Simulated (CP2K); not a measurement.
LaTe under changes of volume

One of the cells (33.324 Å³/atom); the others are scaled copies at fixed shape and fractional positions:

```
La Te
1.0
     4.55094    0.00000    0.00000
     2.27547    3.94123    0.00000
     2.27547    1.31374    3.71583
La Te
1 1
Direct
  0.00000 0.00000 0.00000
  0.50000 0.50000 0.50000
```

| Quantity | Value |
| --- | --- |
| Program | CP2K 2026.2 |
| Functional | PBEsol |
| Potentials or basis | GTH_POTENTIALS La GTH-PBE-q11; POTENTIAL_UZH Te GTH-PBE-q6; TZVP-MOLOPT-SR-GTH, TZVP-MOLOPT-PBE-GTH basis |
| Density cutoff | 6123 eV |
| k mesh | 7 × 7 × 7 |
| Occupations | fermi-dirac, width 0.05 eV |
| Spin | no spin polarisation |

| volume (Å³/atom) | energy over the lowest point (meV/atom) | pressure (GPa) |
| --- | --- | --- |
| 31.325 | 25.91 | 4.4 |
| 31.991 | ? | ? |
| 32.658 | 2.70 | 1.3 |
| 33.324 | 0.00 | 0.0 |
| 33.991 | 2.42 | -1.1 |
| 34.657 | 9.42 | -2.2 |
| 35.324 | 20.51 | -3.1 |

Q: What does the run at 31.991 Å³/atom give?

A: Energy over the lowest point 11.11 meV/atom; pressure 2.8 GPa.

Worked out: A Birch-Murnaghan fit of order 3 (a polynomial in V^(-2/3)) to the other rows has its minimum at 33.33 Å³/atom with B0 = V·E''(V) = 61 GPa and B' = 4.6. It gives 11.12 meV/atom at 31.991 Å³/atom, against the run's 11.11, and -dE/dV = 2.8 GPa, against 2.8.

Energies are extrapolated to zero smearing.

Caveats: the potentials were made for another functional, which shifts forces and pressure; the basis of atomic orbitals isn't converged, which shifts pressures, moduli and gaps.

Cost: 7 timed runs behind this (PBEsol single point; inputs of 2 atoms) took 42 to 80 s of wall time each (median 58 s), on one thread of AMD EPYC 9R45 (Zen 5). Launch command: `OMP_NUM_THREADS=1 cp2k.psmp -i late_eos.inp -o late_eos.out`. The hosts were shared with other jobs.
